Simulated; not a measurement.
## Two inputs for SrH4N2

This input was run with an electronic-structure code:

```yaml
crystal:
  lattice:
    - [-2.7255, 2.7255, 5.455]
    - [2.7255, -2.7255, 5.455]
    - [2.7255, 2.7255, -5.455]
  atoms:
    - { symbol: Sr, position: [0.0, 0.0, 0.0] }
    - { symbol: Sr, position: [0.75, 0.25, 0.5] }
    - { symbol: H, position: [0.86, 0.7, 0.16] }
    - { symbol: H, position: [0.45, 0.79, 0.34] }
    - { symbol: H, position: [0.54, 0.7, 0.84] }
    - { symbol: H, position: [0.45, 0.11, 0.66] }
    - { symbol: H, position: [0.89, 0.55, 0.34] }
    - { symbol: H, position: [0.3, 0.14, 0.84] }
    - { symbol: H, position: [0.21, 0.55, 0.66] }
    - { symbol: H, position: [0.3, 0.46, 0.16] }
    - { symbol: "N", position: [0.24, 0.24, 0.0] }
    - { symbol: "N", position: [0.99, 0.49, 0.5] }
    - { symbol: "N", position: [0.51, 0.01, 0.5] }
    - { symbol: "N", position: [0.76, 0.76, 0.0] }
kpoints:
  mp_grid: { grid: [7, 7, 7] }
scf:
  occupations: { method: fermi_dirac, width: 0.02 }
  max_iter: 100
hamiltonian:
  xc: pbe
  pseudopotentials: { kind: paw }
  hubbard: { sites: [{ species: Sr, l: p, u_eff: 20.0 }] }
output:
  forces: true
  stress: true
  populations: true
  efg:
    quadrupole_moments_barn: { Sr: 0.305, H: 0.00285783, "N": 0.02044 }
    contact_densities: true
```

It converged. Of its output the block on the nuclei alone is shown, without the SCF iterations, energies, forces and stress (one atom of each set):

```
--- PAW observables at the nuclei: V_zz in 10²¹ V/m², potentials from the cell's mean, atoms counted from 1 ---
  atom   1  Sr V_zz =    -2.283770   η = 0.0000   by run symmetry: allowed   C_q = -16.8425 MHz
            electrostatic potential = -5504.418222 V   contact ρ = 401073.427713 e/Å³
  atom   3  H  V_zz =    +2.440053   η = 0.0990   by run symmetry: allowed   C_q = +0.1686 MHz
            electrostatic potential = -38.092389 V   contact ρ = 3.025274 e/Å³
  atom  11  N  V_zz =    -9.438516   η = 0.7820   by run symmetry: allowed   C_q = -4.6649 MHz
            electrostatic potential = -511.898237 V   contact ρ = 1415.464310 e/Å³
```

Problem. Can these gradients be trusted, and how do they compare with a run on standard settings?

Solution. No. Against the standard input the change is `hamiltonian.hubbard`: not typed → {sites: [{species: Sr, l: p, u_eff: 20.0}]}; `scf.max_iter`: not typed → 100. A site carries the number of its first atom; V_zz in 10²¹ V/m².

```csv
site,V_zz standard,η standard,V_zz here,η here
Sr,-2.93,0.00,-2.28,0.00
H,2.52,0.11,2.44,0.10
N,-8.40,0.78,-9.44,0.78
```

The largest change of V_zz is on N, from -8.40 to -9.44. In per cent, |V_zz| changes by -22 on Sr, -3 on H, +12 on N (all sites that start above 0.5). SCF iterations: 6 and 8. The changed input holds an enormous U, so its numbers aren't properties of the crystal.

On the reference run: At this cell the principal stresses reach 5 GPa in size with PBE, which can matter for small gradients. The largest force is 2.0 eV/Å, so the atoms aren't at the calculated equilibrium and relaxing them would move these values. Without spin–orbit coupling (the program notes it for Sr) the gradients can shift by some per cent, and by up to a factor of two, as the program warns.

Cost: of two timed runs behind this (inputs of 14 atoms), the shorter took 18 s of wall time and the longer 24 s, on one thread of Arm Neoverse V2. Launch command: `dft run input.yaml --threads 1 --pin off --max-ram 2560MiB --backend cpu --events-out ev --progress --plain --runs-dir out`. The hosts were shared, and the program was a development build.
